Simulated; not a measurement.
## Sn: pressure against volume per atom

Results calculated with an electronic-structure code, not measured. Periodic Kohn-Sham DFT of a crystal at fixed atoms; pressure and stress are positive in compression; the energy is the free energy less that of spherical unpolarised free atoms; site moments are those in the method's own spheres, positive along +z.

Cell of the first row (space group I4/mmm, No. 139):
```
cell vectors (Å)
  -1.5583     1.5583     2.8561
   1.5583    -1.5583     2.8561
   1.5583     1.5583    -2.8561
atoms (fractions of the cell vectors)
Sn  0.00000  0.00000  0.00000
```

Settings of every row: method all-electron PAW; functional PBE; relativity scalar; k mesh 18x18x18; filling fermi-dirac; smearing width 0.03 eV; nucleus gaussian.

Atom start moment: 0 on all atoms.

```csv
row,volume per atom (Å³),pressure (GPa)
1,27.741,1.084
2,28.332,0.056
3,28.922,-0.853
4,29.217,-1.262
5,29.512,?
6,29.807,-2.004
7,30.102,-2.345
8,30.693,-2.98
```

Question: what pressure should row 5 give?

Worked fit of pressure. Take u = (V_r/V)^(2/3) − 1 with V_r = 29.217 Å³ an atom, which is twice the finite (Eulerian) strain; such expansions in the strain, on which the Birch-Murnaghan equation of state is built, carry the rest volume and the bulk modulus. The shown rows have u = 0.03516, 0.02072, 0.00679, 0, -0.01324, -0.0197, -0.03232. Least squares give pressure = −1.2594 + 59.486 × u + 200.5 × u² GPa; a straight line predicts inner rows, each left out in turn, worse (root mean square 0.078 against 0.0085 GPa). The rows lie off it by 0.004, -0.003, -0.007, -0.003, 0.008, 0.008, -0.007 (root mean square 0.0061 GPa). The pressure vanishes at u = 0.0198, or V = 28.37 Å³ an atom, and there the bulk modulus at fixed shape and fractions is B = −V dP/dV = (2/3)(1 + u) dP/du = 45.9 GPa. Letting shape and atoms relax would as a rule lower it, by much in layered, chain or molecular crystals. The withheld row has u = -0.00668, so the fit gives −1.2594 + 59.486 × (-0.00668) + 200.5 × (-0.00668)² = -1.648 GPa.

The calculation gave -1.644 GPa. The fit lies 0.004 GPa (0.098 % of the column's range) below it; its largest miss of a shown row is 0.008 GPa.

Cost: 8 timed runs behind this needed 12 to 16 s of wall time each (median 14 s), on one thread of Intel Xeon 6975P-C (Granite Rapids). Launch command: `dft run input.yaml --threads 1 --pin off --max-ram 3072MiB --backend cpu --events-out ev --progress --plain --runs-dir out`. The hosts were shared with other jobs. The program was a development build.
